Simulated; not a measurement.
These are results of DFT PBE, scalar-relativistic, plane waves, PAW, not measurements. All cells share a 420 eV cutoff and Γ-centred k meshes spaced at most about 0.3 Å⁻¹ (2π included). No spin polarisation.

Temperature and zero-point effects are left out.

Two forms of Li₃P were relaxed alike.

A.

```yaml
crystal:
  lattice:
    - [0.00000, 2.96778, 2.96778]
    - [2.96778, 0.00000, 2.96778]
    - [2.96778, 2.96778, 0.00000]
  atoms:
    - { symbol: Li, position: [0.50000, 0.50000, 0.50000] }
    - { symbol: Li, position: [0.25000, 0.25000, 0.25000] }
    - { symbol: Li, position: [0.75000, 0.75000, 0.75000] }
    - { symbol: P, position: [0.00000, 0.00000, 0.00000] }
```

B.

```yaml
crystal:
  lattice:
    - [4.22762, 0.00000, 0.00000]
    - [-2.11381, 3.66123, 0.00000]
    - [0.00000, 0.00000, 7.55299]
  atoms:
    - { symbol: Li, position: [0.00000, 0.00000, 0.25000] }
    - { symbol: Li, position: [0.00000, 0.00000, 0.75000] }
    - { symbol: Li, position: [0.33333, 0.66667, 0.58403] }
    - { symbol: Li, position: [0.66667, 0.33333, 0.08403] }
    - { symbol: Li, position: [0.66667, 0.33333, 0.41597] }
    - { symbol: Li, position: [0.33333, 0.66667, 0.91597] }
    - { symbol: P, position: [0.33333, 0.66667, 0.25000] }
    - { symbol: P, position: [0.66667, 0.33333, 0.75000] }
```

Question: Which form is favoured at zero pressure, and by what margin per atom?

Answer: B is lower, by 33 meV/atom. A has the BiF3 (D0_3) type, space group Fm-3m (No. 225), 13.1 Å³/atom and a gap of 1.51 eV on its mesh; B has the Na3As type, space group P6_3/mmc (No. 194), 14.6 Å³/atom and a gap of 0.71 eV. Counting Li atoms around P (those within 1.25 times the shortest such distance or 1.15 times the sum of covalent radii; a plus sign parts nearer from farther groups), A has P 8+6 and B has P 11. The lower one is the more open, so pressure narrows the difference. Origin: A, invented; B, reached from a Materials Project cell.

Kohn–Sham gaps at this level usually fall short of measured ones. Cells relaxed within their symmetry can be saddle points.
